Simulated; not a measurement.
# CClF₃ in 8 trial structures

CClF₃ was placed in 8 structures, taken from a database of computed structures, borrowed from other compounds or built from prototypes, and relaxed with PBEsol and then r2SCAN+rVV10, symmetry kept. Energies are static, from a final single point; gaps are the least over its mesh and special points. Computed values for non-magnetic cells; some structures come from databases, others from prototypes and may be hypothetical.

```tsv
start	ends in	volume (Å³/atom)	energy, r2SCAN+rVV10 (meV/atom)	gap, r2SCAN+rVV10 (eV)	shaken (PBEsol)
CsInF3 type (No. 225)	Fm-3m	16.08	2947	metal	not tested
BiSbTe3 type (No. 160)	R3m	12.42	2308	metal	not tested
SrTiO3 type (No. 140)	I4/mcm	21.27	2457	0.07	not tested
NaNbO3 type (No. 148)	R-3	15.59	4	6.84	not tested
database cell Cmc2_1 (10 atoms)	Cmc2_1	15.28	0	7.14	not tested
KVCl3 type (No. 194)	P6_3/mmc	13.46	2979	metal	not tested
KZnF3 type (No. 221)	Pm-3m	14.59	3037	metal	not tested
NaNbO3 type (No. 161)	R3m	15.75	5	7.33	not tested
```
Energies count from the lowest cell; the last column tells what a randomly displaced small cell does when relaxed without symmetry, which tests only the distortions that fit it.

The two lowest cells, from database cell Cmc2_1 (10 atoms) and NaNbO3 type (No. 148), differ by 4 meV an atom, too little for a functional to decide. Other structures, not tried here, could lie lower.

The cells in order of energy (the first three):
- database cell Cmc2_1 (10 atoms): Cmc2_1, 15.28 Å³ an atom. C is surrounded by 3 F at 1.33 Å and 1 Cl at 1.76 Å; Cl is surrounded by 1 C at 1.76 Å; F is surrounded by 1 C at 1.33 Å.
- NaNbO3 type (No. 148): R-3, 15.59 Å³ an atom. C is surrounded by 3 F at 1.33 Å and 1 Cl at 1.76 Å; Cl is surrounded by 1 C at 1.76 Å; F is surrounded by 1 C at 1.33 Å.
- NaNbO3 type (No. 161): R3m, 15.75 Å³ an atom. C has 3 F at 1.33 Å and 1 Cl at 1.76 Å; Cl has 1 C at 1.76 Å; F has 1 C at 1.33 Å.

The lowest symmetric cell:
```
CELL_PARAMETERS angstrom
3.52093 -4.74009 0.00000
3.52093 4.74009 0.00000
0.00000 0.00000 4.57909
ATOMIC_POSITIONS crystal
C 0.31603 0.68397 0.99934
C 0.68397 0.31603 0.49934
Cl 0.13654 0.86346 0.90078
Cl 0.86346 0.13654 0.40078
F 0.32951 0.67049 0.28810
F 0.67049 0.32951 0.78810
F 0.53298 0.77323 0.89314
F 0.46702 0.22677 0.39314
F 0.22677 0.46702 0.89314
F 0.77323 0.53298 0.39314
```

Wall time of the runs with 5 to 10 atoms in the input: r2SCAN+rVV10 single point (8 runs), 7.8 to 44 s each; PBEsol relaxation (8 runs), 8.1 s to 2.2 min each; r2SCAN+rVV10 relaxation (8 runs), 26 s to 4.1 min each. They ran on 2 to 4 threads of various Arm Neoverse and Intel Xeon processors. Launch command of the longest: `dft run input.yaml --threads 4 --pin off --max-ram 4608MiB --backend cpu --events-out ev --progress --plain --runs-dir out`. The times give a sense of scale, and aren't a controlled comparison. The hosts were shared, so the times are rough. The program was a development build.
